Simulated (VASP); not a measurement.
Runs of VASP 6.6.1 on MgAu. All rows change the cell; the cell of one of them follows. The structure is cubic, space group Pm-3m (No. 221). The conventional cell has a = 3.257 Å, b = 3.257 Å, c = 3.257 Å, α = 90.00°, β = 90.00°, γ = 90.00°. Mg (site symmetry m-3m) has 8 Au at 2.82 Å as nearest neighbours. Au (site symmetry m-3m) has 8 Mg at 2.82 Å as nearest neighbours. 

| task | cell | cutoff (eV) | gap on the mesh (eV) | pressure (GPa) | relaxed volume (Å³/atom) |
| --- | --- | --- | --- | --- | --- |
| single point | cell and atoms relaxed from 1.04 times the given volume, LAPW in place of PAW files | 520 | none | -0.2 | - |
| single point | cell and atoms relaxed from 1.04 times the given volume | 520 | none | (a) | - |
| relaxation of cell and atoms | relaxed from: cell and atoms relaxed from 1.04 times the given volume | 600 | none | 0.0 | 17.24 |
| relaxation of cell and atoms | relaxed from: cell and atoms relaxed from 1.04 times the given volume, LAPW in place of PAW files | 600 | none | 0.0 | 17.24 |

Alike in all rows: level PBEsol; potentials or basis VASP PAW PBE potentials, release 64 (Mg, Au); no spin polarisation; k mesh 10 × 10 × 10; smearing fermi-dirac 0.05 eV.

Q: Fill in the values left out.

A: (a) -0.3.

Caveats: the PAW data sets were made with another functional, which shifts forces and pressure a little.

A k mesh can miss the band edges, and the runs leave out spin-orbit coupling on Au.

A gap of «none» marks a metal or a gap under the smearing width.

Wall times with 2 atoms in the input: PBEsol single point (2 runs), 8.1 to 12 s each; PBEsol cell relaxation (2 runs), 23 to 27 s each. They ran on one MPI rank of AMD EPYC 9R45 (Zen 5). Launch command: `mpirun -np 1 vasp_std > vasp.out`. Each time covers all that its run computed. The hosts were shared with other jobs.
